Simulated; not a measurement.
# Cu (Fm-3m): a series of runs, part 2 of 2

### Step 5. Relaxation of cell and atoms, PBEsol+D4

input.yaml reads:

```yaml
crystal:
  lattice:
    - [0.0, 1.8075, 1.8075]
    - [1.8075, 0.0, 1.8075]
    - [1.8075, 1.8075, 0.0]
  atoms:
    - { symbol: Cu, position: [0.0, 0.0, 0.0] }
hamiltonian:
  xc: pbesol
  pseudopotentials: { kind: paw }
  dispersion: d4
kpoints:
  mp_grid: { grid: [13, 13, 13] }
scf:
  occupations: { method: fermi_dirac, width: 0.05 }
output:
  forces: true
  stress: true
  eigenvalues: true
relax:
  f_tol: 0.01
  max_steps: 40
  cell: { stress_tol: 0.05 }
```

Potentials or basis: built-in PAW.

The run is started by

```console
dft run input.yaml --threads 2 --pin off --max-ram 5632MiB --backend cpu --events-out ev --progress --plain --runs-dir out
```

Standard output:

```text
Warning: RAYON_NUM_THREADS=2 ignored (pool sized by the plan → 2); use --threads N
Engine: dft, x86_64-unknown-linux-gnu
Pseudopotentials: kind: paw
Pseudopotential: Cu, paw, valence charge 19, recommended cutoff 420 eV (normal), Cu.paw
Functional definition: PBEsol
  exchange = pbesol_x
  correlation = pbesol_c
Crystal: 1 atoms, lattice volume = 11.810 Å³
Basis set: ecut = 420 eV, 259 PW (Γ), exchange–correlation on 36×36×36 points (8 copies of the dense FFT grid, shifted against one another)
Bands: 14, of which v1, the nominal top of the filled ones, is band 10 counted from 1 (9 counted from 0)
Symmetry: 48 space group operations
Space group: Fm-3m (ITA 225), of the structure as read, at distance tolerance 2.3e-5 Å
k-points: 84 of 2197
Non-local potential: Cu, projectors of the file, l = 0: 3, l = 1: 2, l = 2: 3, l = 3: 1
PAW form: soft (Blöchl's): semilocal exchange-correlation on the pseudo side does not see the compensation charge
PAW frozen core: Cu, regenerated for the run's functional, and the local potential with it (the file was generated under x = pbe(κ = 0.804, μ = 0.2195149727645171), c = pbe(β = 0.06672455060314922))
PAW one-centre angular grid: Cu, 590 points (default); XC on 64 Gauss nodes
Initial density: superposition of atomic densities (neutral atoms: chi_scale 0, normalization atom), corrected by the library's trained network
Initial wavefunctions: pseudopotential atomic-orbital guess
Functional: x = pbesol(κ = 0.804, μ = 0.12345679012345678), c = pbesol(β = 0.046)
SCF iter   1: F=—  HF=-6589.095478 eV  |F-HF|=—  |Δ(HF+E_count)|=         —  Δρ=2.12e-2  dr2=2.78e-2  ethr=1.77e-3  ⟨swp⟩=5.7  Hψ=5942  notcnv=0
preconditioner: auto → none  [insulator: Δε(μ)=0.175 eV  Ē_g=16.885 eV  σ=0.050 eV  W_gap=0.50  n_scr=0 (ndim 8)  ℏωp=35.8 eV  f_vac=0.000  D(μ)=0.33/eV (n_scr^D=0)  ε∞_Penn≈5.5]
[... 117 lines left out ...]
  E_hartree    = 1729.477997
  E_xc         = -89.664831
  E_vxc        = -116.240427  (∫ρ·V_xc dr)
  E_paw        = -1625.450186  (= ΣΔE_a)
  E_vpaw       = -447.769668  (= ΣTr[D̂ρ^β])
  E_aug_tail   = 0.000249  (compensation charges beyond the density's cutoff)
  E_ewald      = -3372.323225
  E_disp       = -0.344628  (pairwise vdW)
  E_core_change = 0.206202  (= ΣΔE_core)
  E_smearing   = -0.002740  (= −TS)
  E_closure    = -0.000000  (closes the sum)
  Σ components = -6589.116500   (vs F -6589.116500, Δ=0.00e0)
--- Forces (eV/Å), atoms counted from 1 ---
  atom   1  Cu     0.00000000    -0.00000000     0.00000000
  max |Σ_I F_I| component: 1.64e-32 eV/Å
--- Stress (GPa, compression-positive) ---
       -0.001179       0.000000       0.000000
        0.000000      -0.001179       0.000000
        0.000000       0.000000      -0.001179
  P = ⅓ Tr σ = -0.0012 GPa (-0.012 kbar)
--- Band table (eV; the first three rows and the last of 84) ---
  k-point 0: bands = ["-94.3260", "-51.7697", "-51.7697", "-51.7697", "8.1192", "14.8782", "14.8782", "14.8782", "15.8156", "15.8156", "41.2391", "44.2589", "44.2589", "44.2589"]
  k-point 1: bands = ["-94.3250", "-51.7780", "-51.7710", "-51.7710", "8.3455", "14.8265", "14.9231", "14.9231", "15.7981", "15.7981", "39.9191", "42.3682", "43.6306", "43.6306"]
  k-point 2: bands = ["-94.3220", "-51.8007", "-51.7744", "-51.7744", "9.0081", "14.6995", "15.0202", "15.0202", "15.7810", "15.7810", "36.0600", "41.8387", "42.6977", "42.6977"]
  k-point 83: bands = ["-94.3007", "-51.8701", "-51.8585", "-51.8227", "13.6148", "14.1467", "14.4131", "15.7788", "16.5783", "23.1710", "25.1963", "27.2713", "27.9403", "46.1668"]
--- Relaxed structure (6 steps of the walk, 6 accepted, 2 SCFs on fresh bases) ---
  F+E_penalty+E_count = -6589.11650014 eV   max|allowed force component| = 0.000e0 eV/Å   (the final SCF, on the basis selected at the relaxed cell)
  cell:  # Å, volume = 11.0311 Å³
    - [1.178304782607105e-34, 1.766835400746227, 1.766835400746227]
    - [1.766835400746227, -9.713052937707221e-35, 1.766835400746227]
    - [1.766835400746227, 1.766835400746227, -1.751534136307859e-35]
  atoms:
    - { symbol: Cu, position: [0.0, 0.0, 0.0] }
```

It took 3.2 s on 2 threads of Intel Xeon 6975P-C (Granite Rapids), shared host; peak memory 0.35 GiB.

What came out:

| Property | Result |
| --- | --- |
| Free energy | -6589.1165 eV |
| Relaxed volume | 11.03 Å³/atom |
| Relaxed cell | a = 2.499 Å, b = 2.499 Å, c = 2.499 Å, α = 60.00°, β = 60.00°, γ = 60.00° |
| Space group after relaxing (to 0.05 Å) | Fm-3m (No. 225) |
| Energy gained by relaxing | 27.4 meV/atom |
| Ionic steps | 8 |
| Pressure after relaxing | 0.0 GPa |
| Band gap on the k mesh | none (metal or under the smearing width) |

Step by step:
```
step  energy change (eV)  largest force (eV/Å)  volume (Å³)
   1              0.0000                0.0000        11.81
   2             -0.0216                0.0000        11.39
   3             -0.0280                0.0000        10.97
   4             -0.0281                0.0000        11.03
   5             -0.0281                0.0000        11.03
   6             -0.0274                0.0000        11.03
   7             -0.0274                0.0000        11.03
   8             -0.0274                0.0000        11.03
```

Final structure:
```
Cu
1.0
     0.00000    1.76684    1.76684
     1.76684    0.00000    1.76684
     1.76684    1.76684    0.00000
Cu
1
Direct
  0.00000 0.00000 0.00000
```

Levels at points of the mesh, in eV from the Fermi level:
```tsv
k point	band 7	band 8	band 9	band 10	band 11	band 12	band 13	band 14
(0.00, 0.00, 0.00)	-3.41	-3.41	-2.47	-2.47	22.95	25.97	25.97	25.97
```

Caveat: the plane-wave basis is chosen anew once the cell has moved, so the energies of steps on either side of that aren't comparable; pairwise dispersion overbinds metals, which lowers pressure and volume; the PAW data sets come from PBE, with cores solved anew for the run's functional, which leaves a small shift of forces and pressure.

### Step 6. The runs side by side

| level | gap on the mesh (eV) | pressure (GPa) | relaxed volume (Å³/atom) |
| --- | --- | --- | --- |
| PBE+D3(BJ) | none | 0.0 | 11.30 |
| PBE+D4 | none | 0.0 | 11.39 |
| PBEsol+D3(BJ) | none | 0.0 | 10.81 |
| PBEsol+D4 | none | 0.0 | 11.03 |

Alike in all rows: task relaxation of cell and atoms; potentials or basis built-in PAW; no spin polarisation; cell relaxed; k mesh 13 × 13 × 13; cutoff (eV) 420; smearing fermi-dirac 0.05 eV.

Caveats: the plane-wave basis is chosen anew once the cell has moved, so the energies of steps on either side of that aren't comparable; pairwise dispersion overbinds metals, which lowers pressure and volume; the PAW data sets come from PBE, with cores solved anew for the run's functional, which leaves a small shift of forces and pressure (some runs).

Absolute energies hang on the potentials; compare differences alone.
